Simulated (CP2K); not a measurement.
The system is GaAs.

```
As Ga
1.0
     3.99359    0.00000    0.00000
    -1.99680    3.45855    0.00000
     0.00000    0.00000    6.58611
As Ga
2 2
Direct
  0.66667 0.33333 0.87402
  0.33333 0.66667 0.37402
  0.66667 0.33333 0.49998
  0.33333 0.66667 0.99998
```

Measurements of this composition are mostly on another form, of space group No. 216.

Base run:

- Program: CP2K 2026.2
- Functional: PBE
- Potentials or basis: POTENTIAL_UZH As GTH-PBE-q5, Ga GTH-PBE-q13; TZVP-MOLOPT-PBE-GTH basis
- Density cutoff: 9184 eV
- k mesh: 8 × 8 × 4
- Occupations: fermi-dirac, width 0.05 eV
- Spin: no spin polarisation

Its results: band gap on the k mesh 0.42 eV, direct; pressure 3.4 GPa.

After a change of settings the same cell gave: band gap on the k mesh 0.31 eV, direct; pressure 3.7 GPa. Which change was it?
A. functional from PBE to AM05
B. functional from PBE to vdW-DF2
C. functional from PBE to r2SCAN
D. functional from PBE to optB88-vdW

D.

Caveats: the basis of atomic orbitals isn't converged, which shifts pressures, moduli and gaps; the potentials were made for another functional, which shifts forces and pressure (some runs).

Run times: 7 timed runs behind this (inputs of 4 atoms) needed 46 s to 2.2 min of wall time each (median 56 s), on one thread of Arm Neoverse V2. Of these: AM05 single point, 52 s; PBE single point, 56 s; vdW-DF2 single point, 60 s; r2SCAN single point, 2.2 min. Each time covers all that its run computed. The hosts were shared with other jobs, which can slow a run.
